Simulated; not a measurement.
## CaS (Oldhamite) under changes of volume

One of the cells (22.979 Å³/atom); the others are scaled copies at fixed shape and fractional positions:

```
Ca S
1.0
     0.00000    2.84300    2.84300
     2.84300    0.00000    2.84300
     2.84300    2.84300    0.00000
Ca S
1 1
Direct
  0.00000 0.00000 0.00000
  0.50000 0.50000 0.50000
```

```yaml
Program: an electronic-structure code
Functional: PBEsol
Potentials_or_basis: all-electron LAPW, scalar-relativistic
Cutoff: 181 eV (chosen from the basis error)
Basis_error_allowed: 0.0005 eV/atom
k_mesh: 8 × 8 × 8
Occupations: fermi-dirac, width 0.05 eV
Spin: no spin polarisation
```

```tsv
volume (Å³/atom)	energy over the lowest point (meV/atom)	pressure (GPa)	gap on the mesh (eV)
21.600	4.74	2.2	2.07
22.060	0.43	0.8	2.13
22.519	0.00	-0.5	2.18
22.979	?	?	?
23.439	9.29	-2.7	2.27
23.898	18.33	-3.6	2.32
24.358	29.91	-4.5	2.36
```

What does the run at 22.979 Å³/atom give?

Energy over the lowest point 3.07 meV/atom; pressure -1.6 GPa; gap on the mesh 2.23 eV.

Worked out: A Birch-Murnaghan fit of order 3 (a polynomial in V^(-2/3)) to the other rows has its minimum at 22.34 Å³/atom with B0 = V·E''(V) = 62 GPa and B' = 4.2. It gives 3.07 meV/atom at 22.979 Å³/atom, against the run's 3.07, and -dE/dV = -1.6 GPa, against -1.6. A straight line through the other rows of the gap, of slope 2.39 eV per unit of ln V, gives 2.22 eV, against the run's 2.23.

Energies are extrapolated to zero smearing.

A mesh can miss the band edges.

Run times: 7 timed runs behind this (PBEsol single point; inputs of 2 atoms) took 3.1 to 3.6 s of wall time each (median 3.5 s), on one thread of Arm Neoverse V2. Launch command: `dft run input.yaml --threads 1 --pin off --max-ram 3072MiB --backend cpu --events-out ev --progress --plain --runs-dir out`. The hosts were shared, so the times are rough. The program was a development build.
